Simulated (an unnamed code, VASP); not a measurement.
**One calculation of YbH3, two programs**

Contents of INCAR:

```
PREC = Accurate
ENCUT = 520
EDIFF = 1E-7
ISMEAR = -1
SIGMA = 0.05
LREAL = False
LASPH = True
NELM = 100
ALGO = Normal
ISIF = 2
LWAVE = False
LCHARG = True
ISPIN = 2
MAGMOM = 1 0 0 0
LORBIT = 11
LMAXMIX = 6
GGA = PE
LELF = True
LVHAR = True
NBANDS = 26
```

Contents of KPOINTS:

```
regular mesh
0
Gamma
  9 9 9
```

The input POSCAR:

```
YbH3
1.0
    0.0000000000      2.6049710000      2.6049710000
    2.6049710000      0.0000000000      2.6049710000
    2.6049710000      2.6049710000      0.0000000000
Yb H
1 3
Direct
    0.0000000000      0.0000000000      0.0000000000
    0.5000000000      0.5000000000      0.5000000000
    0.2500000000      0.2500000000      0.2500000000
    0.7500000000      0.7500000000      0.7500000000
```

Contents of input.yaml:

```yaml
crystal:
  lattice:
    - [0.0, 2.604971, 2.604971]
    - [2.604971, 0.0, 2.604971]
    - [2.604971, 2.604971, 0.0]
  atoms:
    - { symbol: Yb, position: [0.0, 0.0, 0.0], spin: 1.0 }
    - { symbol: H, position: [0.5, 0.5, 0.5] }
    - { symbol: H, position: [0.25, 0.25, 0.25] }
    - { symbol: H, position: [0.75, 0.75, 0.75] }
hamiltonian:
  xc: pbe
  pseudopotentials: { kind: paw }
magnetization:
  spin_polarized: true
kpoints:
  mp_grid: { grid: [9, 9, 9] }
scf:
  occupations: { method: fermi_dirac, width: 0.05 }
output:
  forces: true
  stress: true
  eigenvalues: true
  write_density: true
  write_potential: true
  elf: true
  volumetric_format: npy
```

The cell comes from a database or a generator and needn't be the stable form of this composition.

Alike in both runs: task single point; functional PBE; k mesh 9 × 9 × 9; occupations fermi-dirac, width 0.05 eV; collinear spin, ferromagnetic start.

|  | VASP | unnamed code |
| --- | --- | --- |
| version | VASP 6.6.1 | unnamed code |
| potentials or method | VASP PAW PBE potentials, release 64 (Yb, H) | unnamed-code PAW |
| plane-wave cutoff (eV) | 520 | 420 |
| valence electrons in the cell | 27 | 27 |

|  | VASP | unnamed code | unnamed code less VASP |
| --- | --- | --- | --- |
| gap on the k mesh at the Fermi level (eV) | none | none | - |
| pressure (GPa) | -5.4 | -5.4 | +0.03 |
| net moment per atom (μB) | 0.04 | 0.04 | -0.002 |
| size of the moment on the site where the two differ most (μB) | 0.16 | 0.16 | -0.007 |

Site moments also hang on the region over which each program counts them. A gap of «none» marks a metal or a gap that the smearing closes.

Caveats: spin-orbit coupling is left out, which moves the levels of the heavy elements; without U or exact exchange the f levels are misplaced, which can close gaps and shift moments and volumes. The state reached can hang on the start; a lower one may exist.

How long it took:

- unnamed code: 3.5 s of wall time on 2 threads of an Arm Neoverse V2, started by `dft run input.yaml --threads 2 --pin off --max-ram 5120MiB --backend cpu --events-out ev --progress --plain --runs-dir out`.

Each time is that of a single run on a host shared with other jobs, which can slow it. A time includes anything else that the run computed. The unnamed code was a development build.
